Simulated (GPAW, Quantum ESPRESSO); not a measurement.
## The bulk modulus of 14 crystals: PBE beside PBE-D3(BJ)

Computed bulk modulus (GPa) at each level. Moduli come from Birch-Murnaghan fits over scaled cells with fixed shape and fractions. Not every cell is the stable form of its formula. Spin polarisation and spin-orbit coupling are off unless named.

- PBE: GPAW (GPAW PAW data sets (gpaw-data 1.2.1)) for AlN, ZnSe, Cu, TiC, Pt, HfN, CdSe; Quantum ESPRESSO (SSSP 1.3 efficiency PBE) for SiC, BP, Ta, HfC, BN, MgS, Mo; cutoffs 600 to 816 eV; k meshes of 512 to 2197 points
- PBE-D3(BJ): Quantum ESPRESSO (PseudoDojo 0.4.1 SR PBE standard) for AlN, TiC, Pt, SiC, BP, Ta, HfC, BN, HfN, MgS, Mo; GPAW (GPAW PAW data sets (gpaw-data 1.2.1)) for ZnSe, Cu, CdSe; cutoffs 600 to 1143 eV; k meshes of 216 to 2197 points

```csv
crystal,PBE,PBE-D3(BJ)
AlN (F-43m),192.4,?
ZnSe (F-43m),57.3,63.9
Cu (Fm-3m),137.9,164.0
TiC (Fm-3m),250.8,264.0
Pt (Fm-3m),245.4,271.3
SiC (F-43m),212.9,?
BP (F-43m),161.8,169.1
Ta (Im-3m),195.1,?
HfC (Fm-3m),236.7,245.6
BN (F-43m),371.5,379.9
HfN (Fm-3m),268.3,277.3
MgS (Fm-3m),74.9,80.0
CdSe (F-43m),45.4,50.7
Mo (Im-3m),262.4,276.9
```

Question: Estimate the PBE-D3(BJ) values left open from the trend in the other rows.

Answer: The rows shown shift by +5.5 % in the median. The runs gave AlN 200.5; SiC 219.7; Ta 208.0 GPa. Over all rows, from the values as printed: PBE-D3(BJ) lies above PBE in 14 of 14 crystals, with a median shift of +5.4 % (+2.3 % for BN to +18.9 % for Cu). Spin-orbit coupling, where left out, moves volumes and moduli of the heaviest elements a little. Meshes of this size aren't converged for the metals. Columns can differ in programs, potentials, cutoffs and meshes within a row, which adds scatter of its own.

Wall-clock times: PBE equation of state in Quantum ESPRESSO (7 runs), 38 s to 2.9 min each; PBE+D3(BJ) equation of state in Quantum ESPRESSO (11 runs), 43 s to 3.3 min each. They ran on one thread of various Arm Neoverse and Intel Xeon processors. The times give a sense of scale, and aren't a controlled comparison. The hosts were shared with other jobs, which can slow a run. The version of Quantum ESPRESSO was 7.5.
